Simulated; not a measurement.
Notes on KMnSb

```
K Sb Mn
1.0
     4.62134    0.00000    0.00000
     0.00000    4.62134    0.00000
     0.00000    0.00000    8.10756
K Sb Mn
2 2 2
Cartesian
  0.0000 2.3107 5.3186
  2.3107 0.0000 2.7890
  0.0000 2.3107 1.5891
  2.3107 0.0000 6.5185
  0.0000 0.0000 0.0000
  2.3107 2.3107 0.0000
```

Single point with PBE, no spin polarisation. Cutoff 420 eV, PAW datasets, 7×7×4 Γ-centred k mesh, fermi-dirac filling (width 0.1 eV).

**Question.** Which atom feels the largest force, and which way?

**Answer.** The largest is on Sb3 (and as large on other atoms): 1.90 eV/Å, components (0.00, 0.00, -1.90). It makes 55° with the line to a nearest neighbour, Mn5 at 2.80 Å.

**Question.** What does the stress say?

**Answer.** The pressure is -6.4 GPa (compression positive), so with the atoms held at these fractions the cell would first shrink; the forces are large, so a full relaxation may end otherwise. The principal stresses -7.0, -7.0, -5.0 GPa differ, so its shape would change too.

**Question.** Metal or insulator?

**Answer.** It is a metal, with about 13 states/eV a cell as the mean within 0.25 eV of the Fermi level, mostly Mn d (93 %).

**Question.** Describe some of the short contacts.

**Answer.** Sb–Mn at 2.80 Å: least valence density 0.29 e/Å³ and ELF 0.37 there. Mn–Mn at 3.27 Å: least valence density 0.14 e/Å³ and ELF 0.38 there. K–Sb at 3.48 Å: least valence density 0.07 e/Å³ and ELF 0.06 there. Both are smooth PAW fields, read partly inside the augmentation spheres.

Origin: a database entry at a rescaled volume. Caveats: no spin polarisation, so a magnetic state may lie lower; atoms or cell far from equilibrium.

The run behind this (6 atoms in its input) took 2.9 min (wall time) on one thread (processor not recorded). The program was a development build.
